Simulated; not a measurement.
CsGeCl3 (R3m) from a database of computed structures, relaxed with r2SCAN, was run in a plane-wave code under altered settings. All numbers are computed, without spin polarisation but where a row says otherwise.

```
Cs Ge Cl
1.0
     3.85765    2.22722    3.16607
    -3.85765    2.22722    3.16607
     0.00000   -4.45443    3.16607
Cs Ge Cl
1 1 3
Direct
  0.99804 0.99804 0.99804
  0.51499 0.51499 0.51499
  0.49744 0.49744 0.94809
  0.49744 0.94809 0.49744
  0.94809 0.49744 0.49744
```

The base run's other keys:
```yaml
kpoints:
  mp_grid: { grid: [4, 4, 4] }
hamiltonian:
  xc: pbesol
scf:
  occupations: { method: fixed }
  n_extra_bands: 5
```

It takes 7 iterations with 3191 plane waves at 420 eV and 13 k points, and leaves a mean stress of -0.53 GPa. The gap over this mesh is 2.020 eV. It ran on 4 threads of Arm Neoverse N1, with other jobs on the host.

Outcomes, with energy and stress as changes against the base:
```csv
setting,outcome,ΔF (meV/atom),Δ mean stress (GPa),gap on the mesh (eV),iterations,wall time
scf.mixing.beta: 1.0,converged,0.0,0.00,2.020,7,3.3 s
scf.mixing.preconditioner: resta,converged,0.0,0.00,2.020,7,3.2 s
basis.ecutwfc: 600,converged,-0.4,0.00,2.020,7,4.3 s
scf.mixing.beta: 0.05,converged,0.0,0.00,2.020,8,3.4 s
"kpoints.mp_grid.shift: [0, 0, 0.5]","converged, warned",-1.7,-0.04,2.294,7,5 s
basis.ecutrho_ratio: 8,converged,0.0,0.00,2.020,7,3.5 s
scf.occupations: methfessel_paxton 0.2,converged,0.0,0.00,2.020,7,3.2 s
basis.ecutwfc: 900,converged,-0.5,0.00,2.020,7,7.5 s
scf.occupations: gaussian 0.05,converged,0.0,0.00,2.020,7,3.2 s
scf.convergence.dr2_threshold: 1.0,"converged, warned",0.0,0.0,2.020,6,3.3 s
```
A dash marks a value that wasn't obtained or can't be compared. Stress is positive in compression. Its mean hides that meshes of lower symmetry stress the axes unequally. The base took 3.2 s.

- kpoints.mp_grid.shift: [0, 0, 0.5]. The free energy moves by -1.7 meV an atom, the mean stress by -0.04 GPa and the gap on the mesh by +0.274 eV (to 2.294). The mesh breaks the crystal's symmetry, so the stress, and any force that symmetry no longer fixes, lose it too. The gap changes mostly because other points are sampled; a mesh that misses a band edge overestimates it. Warned: symmetry narrowed by mesh.
- scf.convergence.dr2_threshold: 1.0. It converges in 6 iterations against the base's 7. Even so loose a threshold leaves the results unchanged here, which can't be counted on. Warned: force scf threshold loose, stress scf threshold loose.

Within 1 meV an atom, 0.1 GPa and 0.005 eV of the base stay: scf.mixing.beta: 1.0; scf.mixing.preconditioner: resta; basis.ecutwfc: 600; scf.mixing.beta: 0.05; basis.ecutrho_ratio: 8; scf.occupations: methfessel_paxton 0.2; basis.ecutwfc: 900; scf.occupations: gaussian 0.05; scf.convergence.dr2_threshold: 1.0.

The runs are scalar-relativistic, without spin-orbit coupling.
